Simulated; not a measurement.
**YGe under changes of volume**

One of the cells (22.703 Å³/atom); the others are scaled copies at fixed shape and fractional positions:

```xyz
4
Lattice="2.1413 -5.3622 0.0000 2.1413 5.3622 0.0000 0.0000 0.0000 3.9546" Properties=species:S:1:pos:R:3 pbc="T T T"
Y     2.1413   -3.8757    0.9886
Y     2.1413    3.8757    2.9659
Ge    2.1413   -0.9049    0.9886
Ge    2.1413    0.9049    2.9659
```

The cell comes from a database or a generator and needn't be the stable form of this composition.

```yaml
Program: an electronic-structure code
Functional: PBE
Potentials_or_basis: built-in PAW
Cutoff: "420 eV (not typed: the program's choice for these potentials)"
k_mesh: 7 × 7 × 7
Occupations: fermi-dirac, width 0.05 eV
Spin: no spin polarisation
```

| volume (Å³/atom) | energy over the lowest point (meV/atom) | pressure (GPa) | largest force (eV/Å) |
| --- | --- | --- | --- |
| 21.341 | ? | ? | ? |
| 21.795 | 14.26 | 4.4 | 0.057 |
| 22.249 | 4.50 | 2.5 | 0.066 |
| 22.703 | 0.00 | 0.7 | 0.074 |
| 23.157 | 0.22 | -0.8 | 0.082 |
| 23.611 | 4.69 | -2.2 | 0.087 |
| 24.065 | 12.93 | -3.5 | 0.090 |

What does the run at 21.341 Å³/atom give?

Energy over the lowest point 29.84 meV/atom; pressure 6.6 GPa; largest force 0.065 eV/Å.

Worked out: A Birch-Murnaghan fit of order 3 (a polynomial in V^(-2/3)) to the other rows has its minimum at 22.90 Å³/atom with B0 = V·E''(V) = 80 GPa and B' = 4.5 at fixed shape and positions, which overstates the stiffness. It gives 29.91 meV/atom at 21.341 Å³/atom, against the run's 29.84, and -dE/dV = 6.6 GPa, against 6.6.

Energies are extrapolated to zero smearing.

Run times: 7 timed runs behind this (PBE single point; inputs of 4 atoms) needed 4.6 to 6.1 s of wall time each (median 4.9 s), on 2 threads of Arm Neoverse V1. Launch command: `dft run input.yaml --threads 2 --pin off --max-ram 5120MiB --backend cpu --events-out ev --progress --plain --runs-dir out`. The hosts were shared, so the times are rough. The program was a development build.
